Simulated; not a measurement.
# Compressing SnS₂

Computed with an electronic-structure code, DFT PBEsol, scalar-relativistic, plane waves, PAW. (420 eV cutoff, 6×6×6 k-mesh, Gaussian smearing of 0.02 eV, no spin polarisation)

Reference structure (relaxed):

```
CELL_PARAMETERS angstrom
0.00000 5.17912 5.17912
5.17912 0.00000 5.17912
5.17912 5.17912 0.00000
ATOMIC_POSITIONS crystal
Sn 0.62500 0.12500 0.12500
Sn 0.12500 0.62500 0.12500
Sn 0.12500 0.12500 0.62500
Sn 0.12500 0.12500 0.12500
S 0.37005 0.87665 0.87665
S 0.87665 0.37005 0.87665
S 0.87665 0.87665 0.37005
S 0.87665 0.87665 0.87665
S 0.87995 0.37335 0.37335
S 0.37335 0.87995 0.37335
S 0.37335 0.37335 0.87995
S 0.37335 0.37335 0.37335
```

Cell and atoms are relaxed at each pressure within the symmetry of the start, at zero temperature, so transitions that lower the symmetry aren't seen. The k-mesh given is that at zero pressure and may differ at others. Gaps are Kohn–Sham gaps over the whole zone.

Q: Give the structure at 25 GPa.

A:
```
CELL_PARAMETERS angstrom
0.00000 4.67826 4.67826
4.67826 0.00000 4.67826
4.67826 4.67826 0.00000
ATOMIC_POSITIONS crystal
Sn 0.62500 0.12500 0.12500
Sn 0.12500 0.62500 0.12500
Sn 0.12500 0.12500 0.62500
Sn 0.12500 0.12500 0.12500
S 0.41238 0.86254 0.86254
S 0.86254 0.41238 0.86254
S 0.86254 0.86254 0.41238
S 0.86254 0.86254 0.86254
S 0.83762 0.38746 0.38746
S 0.38746 0.83762 0.38746
S 0.38746 0.38746 0.83762
S 0.38746 0.38746 0.38746
```
The structure is cubic, space group Fd-3m (No. 227). The conventional cell has a = 9.357 Å, b = 9.357 Å, c = 9.357 Å, α = 90.00°, β = 90.00°, γ = 90.00°. Around Sn (site symmetry -3m) lie 6 S at 2.46 Å. S (site symmetry 3m) is surrounded by 3 Sn at 2.46 Å.

This form isn't the usual stable structure of the compound.

Cost: 11 of the runs behind this (inputs of 12 atoms) took 50 s to 2.9 min of wall time each (median 97 s), on 2 threads of Intel Xeon at 2.5 GHz (Skylake/Cascade Lake). Of these: PBEsol cell relaxation, 2.6 min. Launch command: `dft run input.yaml --threads 2 --pin off --max-ram 5120MiB --backend cpu --events-out ev --progress --plain --runs-dir out`. The hosts were shared with other jobs. The program was a development build.
